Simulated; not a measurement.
SrClF (started from an entry of an open crystallographic database), relaxed with r2SCAN. It is tetragonal, P4/nmm (No. 129); a = 4.124 Å, c = 6.982 Å in the conventional setting, 19.79 Å³ an atom. Sr is surrounded by 4 F at 2.49 Å and 5 Cl at 3.11 Å; Cl is surrounded by 5 Sr at 3.11 Å and 4 F at 3.22 Å; F is surrounded by 4 Sr at 2.49 Å and 4 Cl at 3.22 Å.

The axes x, y and z are those of this cell:
```
CELL_PARAMETERS angstrom
4.12420 0.00000 0.00000
0.00000 4.12420 0.00000
0.00000 0.00000 6.98162
ATOMIC_POSITIONS crystal
Sr 0.50000 0.00000 0.20005
Sr 0.00000 0.50000 0.79995
Cl 0.50000 0.00000 0.64539
Cl 0.00000 0.50000 0.35461
F 0.00000 0.00000 0.00000
F 0.50000 0.50000 0.00000
```

Unstrained: The PBE gap is direct at Γ: 5.938 eV. r2SCAN gives a direct gap of 6.513 eV at Γ. With HSE06 the gap is 7.364 eV and direct, at Γ. Meshes: PBE 6×6×4, r2SCAN 6×6×4, HSE06 4×4×2. Strains are changes of length per length. After each strain the atoms were relaxed again with r2SCAN in this cell and within any symmetry left, so distortions that break it or need a larger cell weren't tested; points keep the names that they have in the unstrained zone. Calculated for a static, non-magnetic cell.

(1) Apply isotropic +1.69 % on every length. How far does the gap move, against the unstrained cell?

(2) Estimate what epitaxial +5.19 % in the xy plane, free normal strain -5.46 % does to the gap.

(3) Apply uniaxial +5.45 % along y, other directions held. How far does the gap move, against the unstrained cell?

(4) Order the strained cells by their HSE06 gap, smallest first.
A. epitaxial +5.19 % in the xy plane
B. uniaxial +5.45 % along y, other directions held
C. isotropic +1.69 % on every length

## Answers

(1) PBE: the gap goes from 5.938 to 5.850 eV (-0.088 eV); with r2SCAN the top three valence levels at Γ, grouped 1+2 from the top over 13 meV, become 1+2 over 24 meV. r2SCAN: the gap goes from 6.513 to 6.574 eV (+0.061 eV). HSE06: the gap goes from 7.364 to 7.301 eV (-0.063 eV). The r2SCAN energy rises by 8.0 meV an atom.

(2) PBE: the gap goes from 5.938 to 5.837 eV (-0.101 eV); with r2SCAN the top three valence levels at Γ, grouped 1+2 from the top over 13 meV, become 2+1 over 54 meV. r2SCAN: the gap goes from 6.513 to 6.648 eV (+0.135 eV). HSE06: the gap goes from 7.364 to 7.260 eV (-0.104 eV). The r2SCAN energy rises by 21.1 meV an atom.

(3) PBE: the gap goes from 5.938 to 5.749 eV (-0.189 eV); with r2SCAN the top three valence levels at Γ, grouped 1+2 from the top over 13 meV, become 1+1+1 over 145 meV. r2SCAN: the gap goes from 6.513 to 6.532 eV (+0.019 eV). HSE06: the gap goes from 7.364 to 7.172 eV (-0.192 eV). The r2SCAN energy rises by 15.5 meV an atom.

(4) B (7.17 eV), A (7.26 eV), C (7.30 eV).

The runs are scalar-relativistic, without spin-orbit coupling.

The meshes of the hybrids are coarse, so their gaps aren't converged to the digits shown.

The splittings at Γ are without spin-orbit coupling, which regroups them where it is of like size.

Wall-clock times with 6 atoms in the input: PBE single point (4 runs), 2.3 to 4.1 s each; r2SCAN single point (4 runs), 5.4 to 8.5 s each; HSE06 single point (4 runs), 30 to 40 s each. They ran on 4 threads of Arm Neoverse V1. Launch command: `dft run input.yaml --threads 4 --pin off --max-ram 4608MiB --backend cpu --events-out ev --progress --plain --runs-dir out`. Each time covers all that its run computed. The hosts were shared, and the program was a development build.
